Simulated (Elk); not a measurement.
## Where the states of CuRhO2 lie

Space group R-3m:H (No. 166). a = 3.086 Å, b = 3.086 Å, c = 17.065 Å, α = 90.00°, β = 90.00°, γ = 120.00°
```
atom  site  symmetry       x       y       z
  Cu    3a       -3m  0.0000  0.0000  0.0000
  Rh    3b       -3m  0.6667  0.3333  0.8333
   O    6c        3m  0.0000  0.0000  0.8928
```

The runs use the primitive cell with vectors (1.543, 0.891, 5.688), (-1.543, 0.891, 5.688), (0.000, -1.782, 5.688) Å, to which the k mesh refers.

Structure from Materials Project entry mp-14116 (possibly hypothetical), not relaxed further.

Method: DFT, PBE, all-electron APW+lo, Dirac cores, scalar-relativistic bands in Elk 11.2.3 with local patches.

Settings: a Γ-centred 9×9×9 k mesh, Fermi–Dirac smearing of 0.0136 eV, R·Kmax = 8 on the mean sphere radius, lmax = 10, no spin polarisation; no run of a second program bears this one out, and levels, gaps and moments can depend on Elk's basis and start.

States per eV and cell, averaged over 0.6 eV, from -8.5 to 5.7 eV, with energies (bin centres) from the valence-band top; empty bins are left out. The partial columns, the largest 3 alone, are parts inside the muffin-tin spheres by angular momentum, or the part between the spheres (interstitial), summed over atoms of an element.

```csv
E (eV),total,Cu d,interstitial,Rh d
-8.4,0.05,0.00,0.02,0.01
-7.8,1.20,0.07,0.52,0.14
-7.2,2.58,0.12,1.10,0.33
-6.6,4.60,0.19,1.79,0.77
-6.0,2.93,0.10,1.09,0.53
-5.5,2.54,0.09,1.00,0.27
-4.9,2.85,0.22,1.04,0.19
-4.3,3.35,0.31,1.17,0.16
-3.7,0.67,0.08,0.22,0.03
-3.1,0.62,0.27,0.22,0.03
-2.6,2.31,1.46,0.56,0.17
-2.0,8.38,6.01,1.17,0.95
-1.4,6.88,4.28,0.89,1.34
-0.8,5.72,1.04,1.00,3.04
-0.3,3.68,0.57,0.67,1.89
0.3,0.08,0.02,0.01,0.03
0.9,0.35,0.04,0.08,0.17
1.5,1.95,0.15,0.41,0.98
2.1,3.10,0.15,0.53,1.63
2.6,1.72,0.10,0.29,0.83
3.2,1.35,0.18,0.61,0.17
3.8,1.68,0.20,0.81,0.20
4.4,0.22,0.02,0.14,0.01
4.9,0.02,0.00,0.01,0.00
5.5,0.09,0.00,0.06,0.00
```

Q: Which of the resolved shells contributes most in the top eV of the valence band?

A: Rh d, with 53 % of all states there; Cu d follows with 16 %.

Q: Where is the centre of the filled Cu d states between -15 eV and the top of the filled states?

A: -2.03 eV from the valence-band top.

Timing: the Elk run behind this (4 atoms in its input) needed 10 min of wall time on one thread (processor not recorded).
